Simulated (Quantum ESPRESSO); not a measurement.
Crystal: SnS2 (Berndtite-2T).

```
Sn S
1.0
     3.63900    0.00000    0.00000
    -1.81950    3.15147    0.00000
     0.00000    0.00000    5.86800
Sn S
1 2
Cartesian
  0.0000 0.0000 0.0000
  1.8195 1.0505 4.4010
  0.0000 2.1010 1.4670
```

Program: Quantum ESPRESSO 7.5. Alike in all runs: task dielectric tensor; no spin polarisation; cell as given; cutoff (eV) 925; smearing fermi-dirac 0.05 eV.

**Question.** Order these runs on this cell by their pressure, lowest first.
A. level PBEsol; potentials or basis GBRV 1.5 PBEsol; k mesh 4 × 4 × 2, shifted; mesh quality coarse
B. level LDA; potentials or basis GBRV 1.5 LDA; k mesh 8 × 8 × 6, shifted; form of the LDA correlation PZ81; mesh quality not flagged
C. level BLYP; potentials or basis GBRV 1.5 PBE; k mesh 4 × 4 × 2, shifted; mesh quality coarse
D. level LDA; potentials or basis GBRV 1.5 LDA; k mesh 2 × 2 × 2, shifted; form of the LDA correlation PZ81; mesh quality coarse

**Answer.** B (-0.7 GPa), A (1.5 GPa), D (4.4 GPa), C (9.1 GPa).

Caveats: some runs use coarse meshes; the cell is more than 3 GPa from zero pressure, which shifts response properties (some runs); this functional lacks dispersion, which binds the layers, so the pressure and a relaxed spacing across them are unreliable (some runs); the potentials were made for another functional, which shifts forces and pressure (some runs).

Run times: 4 timed runs behind this (inputs of 3 atoms) needed 4 to 34 min of wall time each, on one thread of Intel Xeon at 2.5 GHz (Skylake/Cascade Lake). The hosts were shared with other jobs, which can slow a run.
